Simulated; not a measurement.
Li across functionals

```
Li
1.0
    -1.75000    1.75000    1.75000
     1.75000   -1.75000    1.75000
     1.75000    1.75000   -1.75000
Li
1
Direct
  0.00000 0.00000 0.00000
```

Conventional cell: a = 3.500 Å, b = 3.500 Å, c = 3.500 Å, α = 90.00°, β = 90.00°, γ = 90.00°. Li (atom 1) has 8 Li at 3.03 Å as nearest neighbours.

The cell is a measured one (Crystallography Open Database entry 9011628); the temperature and pressure of the measurement aren't taken into account, and nothing was relaxed.

One fixed cell is solved with several functionals by LAPW (all electrons), scalar-relativistically. A positive pressure means that the functional wants a larger cell.

Numerical set-up: a Γ-centred 13×13×13 k mesh, Fermi–Dirac smearing of 0.05 eV, basis error target 0.25 meV/atom, no spin polarisation.

```tsv
setting	P (GPa)	lowest level at Γ above −25 eV, from the valence-band top or, without a gap, the Fermi level (eV)
PBE	-0.73	-3.55
LDA	-1.49	-3.49
PBEsol	-0.73	-3.54
r²SCAN	?	?
```

(1) Give the missing entry: row "r²SCAN", column "P (GPa)".

(2) Fill in "lowest level at Γ above −25 eV, from the valence-band top or, without a gap, the Fermi level (eV)" for the row "r²SCAN".

Results:

(1) -0.26.

(2) -3.90.

Run times: 4 timed runs behind this took 1.4 to 4.6 s of wall time each, on one thread of Intel Xeon Platinum 8488C (Sapphire Rapids), where recorded. Launch command: `dft run input.yaml --threads 1 --pin off --max-ram 2048MiB --backend cpu --events-out ev --progress --plain --runs-dir out`. Some hosts were shared, and the program was a development build.
